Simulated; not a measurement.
# Zn3As2O6: gradients and densities at the nuclei, part 2 of 2

Wanted: quadrupolar parameters for every site of Zn3As2O6, with a sense of how robust they are. The cell is a computed entry of the Materials Project. Planned: a single point, then r2SCAN.

DFT, PBE, plane-wave PAW, default files, scalar-relativistic, as far as a step names no other. Earlier steps stand in the parts before.

**3. Functional r2SCAN**

The input, input.yaml:

```yaml
crystal:
  lattice:
    - [6.13676814, 0.0, 0.0]
    - [0.0, 14.38836457, 0.0]
    - [0.0, 0.0, 7.83003351]
  atoms:
    - { symbol: Zn, position: [0.0, 0.5, 0.68539374] }
    - { symbol: Zn, position: [0.5, 0.0, 0.31460626] }
    - { symbol: Zn, position: [0.0, 0.5, 0.31460626] }
    - { symbol: Zn, position: [0.5, 0.0, 0.68539374] }
    - { symbol: Zn, position: [0.43637771, 0.22196345, 0.21481802] }
    - { symbol: Zn, position: [0.93637771, 0.27803655, 0.78518198] }
    - { symbol: Zn, position: [0.56362229, 0.77803655, 0.21481802] }
    - { symbol: Zn, position: [0.06362229, 0.72196345, 0.78518198] }
    - { symbol: Zn, position: [0.93637771, 0.27803655, 0.21481802] }
    - { symbol: Zn, position: [0.43637771, 0.22196345, 0.78518198] }
    - { symbol: Zn, position: [0.06362229, 0.72196345, 0.21481802] }
    - { symbol: Zn, position: [0.56362229, 0.77803655, 0.78518198] }
    - { symbol: As, position: [0.08835754, 0.12570988, 0.5] }
    - { symbol: As, position: [0.58835754, 0.37429012, 0.5] }
    - { symbol: As, position: [0.91164246, 0.87429012, 0.5] }
    - { symbol: As, position: [0.41164246, 0.62570988, 0.5] }
    - { symbol: As, position: [0.77582239, 0.09738276, 0.0] }
    - { symbol: As, position: [0.27582239, 0.40261724, 0.0] }
    - { symbol: As, position: [0.22417761, 0.90261724, 0.0] }
    - { symbol: As, position: [0.72417761, 0.59738276, 0.0] }
    - { symbol: O, position: [0.41155543, 0.89601833, 0.82623019] }
    - { symbol: O, position: [0.91155543, 0.60398167, 0.17376981] }
    - { symbol: O, position: [0.58844457, 0.10398167, 0.82623019] }
    - { symbol: O, position: [0.08844457, 0.39601833, 0.17376981] }
    - { symbol: O, position: [0.58844457, 0.10398167, 0.17376981] }
    - { symbol: O, position: [0.08844457, 0.39601833, 0.82623019] }
    - { symbol: O, position: [0.41155543, 0.89601833, 0.17376981] }
    - { symbol: O, position: [0.91155543, 0.60398167, 0.82623019] }
    - { symbol: O, position: [0.34455375, 0.69970277, 0.67494433] }
    - { symbol: O, position: [0.84455375, 0.80029723, 0.32505567] }
    - { symbol: O, position: [0.65544625, 0.30029723, 0.67494433] }
    - { symbol: O, position: [0.15544625, 0.19970277, 0.32505567] }
    - { symbol: O, position: [0.65544625, 0.30029723, 0.32505567] }
    - { symbol: O, position: [0.15544625, 0.19970277, 0.67494433] }
    - { symbol: O, position: [0.34455375, 0.69970277, 0.32505567] }
    - { symbol: O, position: [0.84455375, 0.80029723, 0.67494433] }
    - { symbol: O, position: [0.83854978, 0.21821717, 0.0] }
    - { symbol: O, position: [0.33854978, 0.28178283, 0.0] }
    - { symbol: O, position: [0.16145022, 0.78178283, 0.0] }
    - { symbol: O, position: [0.66145022, 0.71821717, 0.0] }
    - { symbol: O, position: [0.66714008, 0.93960398, 0.5] }
    - { symbol: O, position: [0.16714008, 0.56039602, 0.5] }
    - { symbol: O, position: [0.33285992, 0.06039602, 0.5] }
    - { symbol: O, position: [0.83285992, 0.43960398, 0.5] }
kpoints:
  mp_grid: { grid: [4, 2, 3] }
scf:
  occupations: { method: fermi_dirac, width: 0.02 }
hamiltonian:
  xc: r2scan
  pseudopotentials: { kind: paw }
output:
  forces: true
  stress: true
  populations: true
  efg:
    quadrupole_moments_barn: { Zn: 0.122, As: 0.311, O: -0.02558 }
    contact_densities: true
  write_density: true
  write_potential: true
  elf: true
  volumetric_format: npy
```

The run is started by

```console
dft run input.yaml --threads 1 --pin off --max-ram 3072MiB --backend cpu --events-out ev --progress --plain --runs-dir out
```

What it wrote:

```text
Warning: RAYON_NUM_THREADS=1 ignored (pool sized by the plan → 1); use --threads N
Engine: dft, x86_64-unknown-linux-gnu
Pseudopotentials: kind: paw
Pseudopotential: Zn, paw, valence charge 12, recommended cutoff 500 eV (meta_gga), Zn.paw
Pseudopotential: As, paw, valence charge 15, recommended cutoff 500 eV (meta_gga), As.paw
Pseudopotential: O, paw, valence charge 6, recommended cutoff 500 eV (meta_gga), O.paw
Functional definition: r2SCAN
  parameter k0 = 0.174
  parameter k1 = 0.065
  parameter a1 = 4.9479
  exchange = r2scan_x(k0 = k0, k1 = k1, a1 = a1)
  correlation = r2scan_c
Crystal: 44 atoms, lattice volume = 691.377 Å³
Basis set: ecut = 500 eV, 17611 PW (Γ), exchange–correlation on 180×432×240 points (64 copies of the dense FFT grid, shifted against one another)
Bands: 248, of which v1, the nominal top of the filled ones, is band 204 counted from 1 (203 counted from 0)
Symmetry: 8 space group operations
Space group: Pbam (ITA 55), of the structure as read, at distance tolerance 8.8e-5 Å
k-points: 12 of 24
Non-local potential: Zn, projectors of the file, l = 0: 2, l = 1: 2, l = 2: 3, l = 3: 1
Non-local potential: As, projectors of the file, l = 0: 2, l = 1: 2, l = 2: 3, l = 3: 1
Non-local potential: O, projectors of the file, l = 0: 2, l = 1: 2, l = 2: 1
PAW form: soft (Blöchl's): semilocal exchange-correlation on the pseudo side does not see the compensation charge
PAW frozen core: Zn, regenerated for the run's functional (the file was generated under x = pbe(κ = 0.804, μ = 0.2195149727645171), c = pbe(β = 0.06672455060314922))
PAW frozen core: As, regenerated for the run's functional (the file was generated under x = pbe(κ = 0.804, μ = 0.2195149727645171), c = pbe(β = 0.06672455060314922))
PAW frozen core: O, regenerated for the run's functional (the file was generated under x = pbe(κ = 0.804, μ = 0.2195149727645171), c = pbe(β = 0.06672455060314922))
PAW one-centre angular grid: Zn, 590 points (default); XC on 261 of its mesh's 2673 points in the sphere
PAW one-centre angular grid: As, 590 points (default); XC on 160 Gauss nodes
PAW one-centre angular grid: O, 302 points (default); XC on 160 Gauss nodes
Initial density: superposition of atomic densities (neutral atoms: chi_scale 0, normalization atom), corrected by the library's trained network
Initial wavefunctions: pseudopotential atomic-orbital guess
Functional: x = r2scan, c = r2scan; τ floored in thin density (d = 2e-4 eV/Å³)
SCF iter   1: F=—  HF=-92474.573365 eV  |F-HF|=—  |Δ(HF+E_count)|=         —  Δρ=1.39e-2  dr2=6.77e-1  dr2_τ=1.57e0  ethr=1.77e-3  ⟨swp⟩=6.0  Hψ=12100  notcnv=0  defer=11
preconditioner: auto → Resta (q_TF=auto, 2.499 Å⁻¹)  ε∞=4.6  [insulator: Δε(μ)=3.948 eV  Ē_g=13.455 eV  σ=0.020 eV  W_gap=1.00  n_scr=176 (ndim 8)  ℏωp=25.6 eV  f_vac=0.215  D(μ)=0.00/eV (n_scr^D=0)  ε∞_Penn≈4.6]
SCF iter   2: F=—  HF=-92474.998102 eV  |F-HF|=—  |Δ(HF+E_count)|=   4.25e-1  Δρ=4.12e-3  dr2=7.29e-2  dr2_τ=6.16e-3  ethr=1.66e-4  ⟨swp⟩=3.0  Hψ=5326  notcnv=0  defer=466
SCF iter   3: F=—  HF=-92474.986773 eV  |F-HF|=—  |Δ(HF+E_count)|=   1.13e-2  Δρ=3.46e-3  dr2=3.73e-2  dr2_τ=1.75e-3  ethr=1.79e-5  ⟨swp⟩=2.0  Hψ=4160  notcnv=0  defer=466
SCF iter   4: F=—  HF=-92474.982795 eV  |F-HF|=—  |Δ(HF+E_count)|=   3.98e-3  Δρ=4.06e-4  dr2=1.13e-3  dr2_τ=2.38e-4  ethr=9.14e-6  ⟨swp⟩=2.0  Hψ=3914  notcnv=0  defer=466
SCF iter   5: F=—  HF=-92474.983300 eV  |F-HF|=—  |Δ(HF+E_count)|=   5.06e-4  Δρ=1.88e-4  dr2=2.65e-4  dr2_τ=1.20e-5  ethr=2.77e-7  ⟨swp⟩=2.0  Hψ=4191  notcnv=0  defer=466
SCF iter   6: F=—  HF=-92474.983478 eV  |F-HF|=—  |Δ(HF+E_count)|=   1.78e-4  Δρ=4.83e-5  dr2=2.04e-5  dr2_τ=8.32e-7  ethr=6.48e-8  ⟨swp⟩=2.0  Hψ=4190  notcnv=0  defer=466
SCF iter   7: F=—  HF=-92474.983564 eV  |F-HF|=—  |Δ(HF+E_count)|=   8.60e-5  Δρ=3.44e-5  dr2=7.25e-6  dr2_τ=5.08e-7  ethr=4.99e-9  ⟨swp⟩=2.0  Hψ=4958  notcnv=0  defer=466
SCF iter   8: F=—  HF=-92474.983565 eV  |F-HF|=—  |Δ(HF+E_count)|=   1.11e-6  Δρ=1.51e-5  dr2=1.71e-6  dr2_τ=3.64e-8  ethr=1.78e-9  ⟨swp⟩=2.0  Hψ=4476  notcnv=0  defer=466
SCF iter   9: F=—  HF=-92474.983565 eV  |F-HF|=—  |Δ(HF+E_count)|=   3.22e-7  Δρ=7.09e-6  dr2=3.59e-7  dr2_τ=1.42e-8  ethr=4.18e-10  ⟨swp⟩=2.0  Hψ=4956  notcnv=0  defer=466
SCF iter  10: F=-92474.983565 eV  HF=-92474.983566 eV  |F-HF|=3.81e-8  |Δ(HF+E_count)|=   6.34e-8  Δρ=4.10e-6  dr2=9.17e-8  dr2_τ=1.27e-8  ethr=2.45e-11  ⟨swp⟩=14.1  Hψ=23487  notcnv=0
SCF 1 converged in 10 iterations: F = -92474.983565 eV  dr2 = 9.17e-8
SCF converged after 10 iterations
Free energy (F): -92474.983565 eV
Harris-Foulkes:  -92474.983566 eV  (|F-HF|=3.81e-8)
Internal energy: -92474.983565 eV  (E = F + TS)
E sigma→0 (E₀):  -92474.983565 eV
Fermi energy:    6.374134 eV
--- Per-component energies (eV) ---
[... 16 lines left out ...]
--- Forces (eV/Å), atoms counted from 1 ---
  atom   1  Zn    -0.00000000     0.00000000    -0.02289100
  atom   2  Zn     0.00000000     0.00000000     0.02289100
  atom   3  Zn     0.00000000     0.00000000     0.02289100
  atom   4  Zn    -0.00000000     0.00000000    -0.02289100
  atom   5  Zn    -0.00940540    -0.01393298     0.01695160
  atom   6  Zn    -0.00940540     0.01393298    -0.01695160
[... 38 lines left out ...]
  max |Σ_I F_I| component: 5.55e-17 eV/Å
--- Stress (GPa, compression-positive) ---
       -0.481121      -0.000000       0.000000
       -0.000000      -0.487351       0.000000
        0.000000       0.000000      -0.554771
  P = ⅓ Tr σ = -0.5077 GPa (-5.077 kbar)
--- PAW observables at the nuclei: V_zz in 10²¹ V/m², potentials from the cell's mean, atoms counted from 1 ---
  atom   1  Zn V_zz =    +7.011108   η = 0.0300   by run symmetry: allowed   C_q = +20.6824 MHz
            electrostatic potential = -3942.096119 V   contact ρ = 166432.596474 e/Å³
  atom   2  Zn V_zz =    +7.011108   η = 0.0300   by run symmetry: allowed   C_q = +20.6824 MHz
            electrostatic potential = -3942.096119 V   contact ρ = 166432.596474 e/Å³
  atom   3  Zn V_zz =    +7.011108   η = 0.0300   by run symmetry: allowed   C_q = +20.6824 MHz
            electrostatic potential = -3942.096119 V   contact ρ = 166432.596474 e/Å³
  atom   4  Zn V_zz =    +7.011108   η = 0.0300   by run symmetry: allowed   C_q = +20.6824 MHz
            electrostatic potential = -3942.096119 V   contact ρ = 166432.596474 e/Å³
  atom   5  Zn V_zz =    -2.398900   η = 0.8526   by run symmetry: allowed   C_q = -7.0766 MHz
            electrostatic potential = -3942.215697 V   contact ρ = 166432.493186 e/Å³
  atom   6  Zn V_zz =    -2.398900   η = 0.8526   by run symmetry: allowed   C_q = -7.0766 MHz
            electrostatic potential = -3942.215697 V   contact ρ = 166432.493186 e/Å³
  atom   7  Zn V_zz =    -2.398900   η = 0.8526   by run symmetry: allowed   C_q = -7.0766 MHz
            electrostatic potential = -3942.215697 V   contact ρ = 166432.493186 e/Å³
  atom   8  Zn V_zz =    -2.398900   η = 0.8526   by run symmetry: allowed   C_q = -7.0766 MHz
            electrostatic potential = -3942.215697 V   contact ρ = 166432.493186 e/Å³
  atom   9  Zn V_zz =    -2.398900   η = 0.8526   by run symmetry: allowed   C_q = -7.0766 MHz
            electrostatic potential = -3942.215697 V   contact ρ = 166432.493186 e/Å³
  atom  10  Zn V_zz =    -2.398900   η = 0.8526   by run symmetry: allowed   C_q = -7.0766 MHz
            electrostatic potential = -3942.215697 V   contact ρ = 166432.493186 e/Å³
  atom  11  Zn V_zz =    -2.398900   η = 0.8526   by run symmetry: allowed   C_q = -7.0766 MHz
            electrostatic potential = -3942.215697 V   contact ρ = 166432.493186 e/Å³
  atom  12  Zn V_zz =    -2.398900   η = 0.8526   by run symmetry: allowed   C_q = -7.0766 MHz
            electrostatic potential = -3942.215697 V   contact ρ = 166432.493186 e/Å³
  atom  13  As V_zz =   -25.959447   η = 0.0194   by run symmetry: allowed   C_q = -195.2137 MHz
            electrostatic potential = -4511.082624 V   contact ρ = 235309.769534 e/Å³
  atom  14  As V_zz =   -25.959447   η = 0.0194   by run symmetry: allowed   C_q = -195.2137 MHz
            electrostatic potential = -4511.082624 V   contact ρ = 235309.769534 e/Å³
  atom  15  As V_zz =   -25.959447   η = 0.0194   by run symmetry: allowed   C_q = -195.2137 MHz
            electrostatic potential = -4511.082624 V   contact ρ = 235309.769534 e/Å³
  atom  16  As V_zz =   -25.959447   η = 0.0194   by run symmetry: allowed   C_q = -195.2137 MHz
            electrostatic potential = -4511.082624 V   contact ρ = 235309.769534 e/Å³
  atom  17  As V_zz =   -26.357153   η = 0.0178   by run symmetry: allowed   C_q = -198.2044 MHz
            electrostatic potential = -4510.991482 V   contact ρ = 235310.282072 e/Å³
  atom  18  As V_zz =   -26.357153   η = 0.0178   by run symmetry: allowed   C_q = -198.2044 MHz
            electrostatic potential = -4510.991482 V   contact ρ = 235310.282072 e/Å³
  atom  19  As V_zz =   -26.357153   η = 0.0178   by run symmetry: allowed   C_q = -198.2044 MHz
            electrostatic potential = -4510.991482 V   contact ρ = 235310.282072 e/Å³
  atom  20  As V_zz =   -26.357153   η = 0.0178   by run symmetry: allowed   C_q = -198.2044 MHz
            electrostatic potential = -4510.991482 V   contact ρ = 235310.282072 e/Å³
  atom  21  O  V_zz =    -8.742656   η = 0.9334   by run symmetry: allowed   C_q = +5.4075 MHz
            electrostatic potential = -620.354049 V   contact ρ = 2152.108204 e/Å³
  atom  22  O  V_zz =    -8.742656   η = 0.9334   by run symmetry: allowed   C_q = +5.4075 MHz
            electrostatic potential = -620.354049 V   contact ρ = 2152.108204 e/Å³
  atom  23  O  V_zz =    -8.742656   η = 0.9334   by run symmetry: allowed   C_q = +5.4075 MHz
            electrostatic potential = -620.354049 V   contact ρ = 2152.108204 e/Å³
  atom  24  O  V_zz =    -8.742656   η = 0.9334   by run symmetry: allowed   C_q = +5.4075 MHz
            electrostatic potential = -620.354049 V   contact ρ = 2152.108204 e/Å³
  atom  25  O  V_zz =    -8.742656   η = 0.9334   by run symmetry: allowed   C_q = +5.4075 MHz
            electrostatic potential = -620.354049 V   contact ρ = 2152.108204 e/Å³
  atom  26  O  V_zz =    -8.742656   η = 0.9334   by run symmetry: allowed   C_q = +5.4075 MHz
            electrostatic potential = -620.354049 V   contact ρ = 2152.108204 e/Å³
  atom  27  O  V_zz =    -8.742656   η = 0.9334   by run symmetry: allowed   C_q = +5.4075 MHz
            electrostatic potential = -620.354049 V   contact ρ = 2152.108204 e/Å³
  atom  28  O  V_zz =    -8.742656   η = 0.9334   by run symmetry: allowed   C_q = +5.4075 MHz
            electrostatic potential = -620.354049 V   contact ρ = 2152.108204 e/Å³
  atom  29  O  V_zz =    -8.804527   η = 0.9844   by run symmetry: allowed   C_q = +5.4458 MHz
            electrostatic potential = -620.459476 V   contact ρ = 2152.101145 e/Å³
  atom  30  O  V_zz =    -8.804527   η = 0.9844   by run symmetry: allowed   C_q = +5.4458 MHz
            electrostatic potential = -620.459476 V   contact ρ = 2152.101145 e/Å³
  atom  31  O  V_zz =    -8.804527   η = 0.9844   by run symmetry: allowed   C_q = +5.4458 MHz
            electrostatic potential = -620.459476 V   contact ρ = 2152.101145 e/Å³
  atom  32  O  V_zz =    -8.804527   η = 0.9844   by run symmetry: allowed   C_q = +5.4458 MHz
            electrostatic potential = -620.459476 V   contact ρ = 2152.101145 e/Å³
  atom  33  O  V_zz =    -8.804527   η = 0.9844   by run symmetry: allowed   C_q = +5.4458 MHz
            electrostatic potential = -620.459476 V   contact ρ = 2152.101145 e/Å³
  atom  34  O  V_zz =    -8.804527   η = 0.9844   by run symmetry: allowed   C_q = +5.4458 MHz
            electrostatic potential = -620.459476 V   contact ρ = 2152.101145 e/Å³
  atom  35  O  V_zz =    -8.804527   η = 0.9844   by run symmetry: allowed   C_q = +5.4458 MHz
            electrostatic potential = -620.459476 V   contact ρ = 2152.101145 e/Å³
  atom  36  O  V_zz =    -8.804527   η = 0.9844   by run symmetry: allowed   C_q = +5.4458 MHz
            electrostatic potential = -620.459476 V   contact ρ = 2152.101145 e/Å³
  atom  37  O  V_zz =    +8.959746   η = 0.9813   by run symmetry: allowed   C_q = -5.5418 MHz
            electrostatic potential = -620.463842 V   contact ρ = 2152.259449 e/Å³
  atom  38  O  V_zz =    +8.959746   η = 0.9813   by run symmetry: allowed   C_q = -5.5418 MHz
            electrostatic potential = -620.463842 V   contact ρ = 2152.259449 e/Å³
  atom  39  O  V_zz =    +8.959746   η = 0.9813   by run symmetry: allowed   C_q = -5.5418 MHz
            electrostatic potential = -620.463842 V   contact ρ = 2152.259449 e/Å³
  atom  40  O  V_zz =    +8.959746   η = 0.9813   by run symmetry: allowed   C_q = -5.5418 MHz
            electrostatic potential = -620.463842 V   contact ρ = 2152.259449 e/Å³
  atom  41  O  V_zz =    +9.555825   η = 0.8809   by run symmetry: allowed   C_q = -5.9105 MHz
            electrostatic potential = -620.501494 V   contact ρ = 2151.966129 e/Å³
  atom  42  O  V_zz =    +9.555825   η = 0.8809   by run symmetry: allowed   C_q = -5.9105 MHz
            electrostatic potential = -620.501494 V   contact ρ = 2151.966129 e/Å³
  atom  43  O  V_zz =    +9.555825   η = 0.8809   by run symmetry: allowed   C_q = -5.9105 MHz
            electrostatic potential = -620.501494 V   contact ρ = 2151.966129 e/Å³
  atom  44  O  V_zz =    +9.555825   η = 0.8809   by run symmetry: allowed   C_q = -5.9105 MHz
            electrostatic potential = -620.501494 V   contact ρ = 2151.966129 e/Å³
--- Band table (eV; the first three rows and the last of 12) ---
[... 4 lines left out ...]
--- Löwdin populations: 44 sites ---
  site symbol       q [e]
[... 44 lines left out ...]
  spilling = 0.007446 (of n_electrons = 408.000000)
```

It took 2.5 min on 1 thread of an x86-64 CPU, shared host; peak memory 2.8 GiB.

The run ends with gap on the mesh 3.89 eV, largest force 0.217 eV/Å, pressure -0.5 GPa.

Beside the values of step 2 (V_zz in 10²¹ V/m²):

| site | atoms | V_zz, PBE | V_zz, r2SCAN | η, PBE | η, r2SCAN |
| --- | --- | --- | --- | --- | --- |
| Zn1 | 1, 2, 3, … | 6.95 | 7.01 | 0.03 | 0.03 |
| Zn5 | 5, 6, 7, … | -2.39 | -2.40 | 0.85 | 0.85 |
| As13 | 13, 14, 15, … | -24.3 | -26.0 | 0.03 | 0.02 |
| As17 | 17, 18, 19, … | -24.8 | -26.4 | 0.02 | 0.02 |
| O21 | 21, 22, 23, … | -8.91 | -8.74 | 0.82 | 0.93 |
| O29 | 29, 30, 31, … | -8.96 | -8.80 | 0.89 | 0.98 |
| O37 | 37, 38, 39, … | -8.87 | 8.96 | 0.93 | 0.98 |
| O41 | 41, 42, 43, … | 9.37 | 9.56 | 0.93 | 0.88 |

The sizes of the gradients above 0.15 moved by 1.8 % in the median, 7 % at the site that moves most (small gradients counted from 0.15; As13, -24.3 to -26.0), with a change of sign at O37 (η is near 1 before and after, so this only swaps two nearly equal components). The cutoff follows the datasets, from 420 to 500 eV.

Density in a lattice plane of the grid's cell (edges 14.39 and 7.83 Å, at 0.088 of the third edge), which holds Zn and As and O.

Ten even steps from '0' (0.01 e/Å³) to '9' (32.23 e/Å³):
```
000000000000000000000000
000000000110000006100000
000001000000100000000000
000000000000000000000000
000900000000000000000000
000000000000000000000000
000001000000100000000000
000000000110000006100000
000000000000000000000000
000000000000000000010000
```
Columns run along the first of these edges and rows up along the second, over one cell in 24 and 10 even steps from the bottom left corner. Atoms in the plane (fractional): Zn at (0.72, 0.79), Zn at (0.72, 0.21), As at (0.13, 0.50), O at (0.40, 0.17), O at (0.40, 0.83).

ELF in the same plane.

Ten even steps from ' ' (0.00) to '@' (0.96):
```
--              --%%%%==    ==--  ..::**----%%@@
      ..==--....++####++....----..    ..        
      --%%%%**  ..++==..  ..    ........        
  ::++==**##**..      ....--**..        ::%%@@::
  ==++==--..            ==%%%%**      ..%%@@@@++
  ::++==**##**..      ....--**..        ::%%@@::
      --%%%%**  ..++==..  ..    ........        
      ..==--....++####++....----..    ..        
--              --%%%%==    ==--  ..::**----%%@@
++  ::            ......          ::%%%%**++%%@@
```
Columns run along the first of these edges and rows up along the second, over one cell in 24 and 10 even steps from the bottom left corner. Atoms in the plane (fractional): Zn at (0.72, 0.79), Zn at (0.72, 0.21), As at (0.13, 0.50), O at (0.40, 0.17), O at (0.40, 0.83).

Both are smooth fields of the valence electrons: close to the nuclei they are not physical.

Outside the cores ELF peaks at 0.97 beside As, off the lines to its neighbours, 1.3 Å from As; 0.87 beside O, off the lines to its neighbours, 0.6 Å from O; 0.84 in the shell around O, 0.6 Å from O.

**4. Simulated spectra, from step 2**

¹⁷O (I = 5/2, Q = -25.58 mb) at 7.05 T, Larmor frequency 40.7 MHz. Second-order quadrupolar shifts of the central transition; chemical shifts are not computed, so all sites share one zero.

| site | count | C_Q (MHz) | η | ν_Q (MHz) | δ_QIS (ppm) |
| --- | --- | --- | --- | --- | --- |
| O21 | 8 | 5.51 | 0.82 | 0.827 | -134.9 |
| O29 | 8 | 5.54 | 0.89 | 0.831 | -140.5 |
| O37 | 4 | 5.49 | 0.93 | 0.823 | -140.6 |
| O41 | 4 | -5.80 | 0.93 | 0.869 | -156.9 |

¹⁷O central transition, static powder:

(kHz, intensity): (-33.7, 0), (-29.8, 8), (-25.8, 30), (-21.8, 35), (-17.9, 39), (-13.9, 45), (-10.0, 52), (-6.0, 67), (-2.0, 99), (1.9, 100), (5.9, 42), (9.9, 31), (13.8, 17), (17.8, 0)

**5. Results**

What follows sums up all 2 parts.

```
                                 quantity                                                                                                                                                                                                                        value
                           state (step 2)                                                                                                                                                          gap on the mesh 3.59 eV, largest force 0.594 eV/Å, pressure 4.2 GPa
         V_zz by site, step 2 (10²¹ V/m²)                                                                                                                                       Zn1 6.95, Zn5 -2.39, As13 -24.3, As17 -24.8, O21 -8.91, O29 -8.96, O37 -8.87, O41 9.37
              largest C_Q in size, step 2                                                                                                                                                                                                        186 MHz, ⁷⁵As at As17
step 3 (functional r2SCAN) against step 2  1.8 % in the median, 7 % at the site that moves most (small gradients counted from 0.15; As13, -24.3 to -26.0), with a change of sign at O37 (η is near 1 before and after, so this only swaps two nearly equal components)
```

The largest gradient sits at As17 (3 O at 1.78 Å). The atoms are not relaxed at this level (largest force 0.59 eV/Å). Going from PBE to r2SCAN moves the gradients by up to 7 % in size at the worst site (1.8 % in the median). At 7.05 T the ¹⁷O line of the largest coupling listed spans about 14 kHz under magic-angle spinning and 48 kHz static, from the quadrupolar part alone (no shift anisotropy).

These are semilocal Kohn-Sham gaps, which aren't the measured quantity. Such gaps usually fall short of the measured ones.
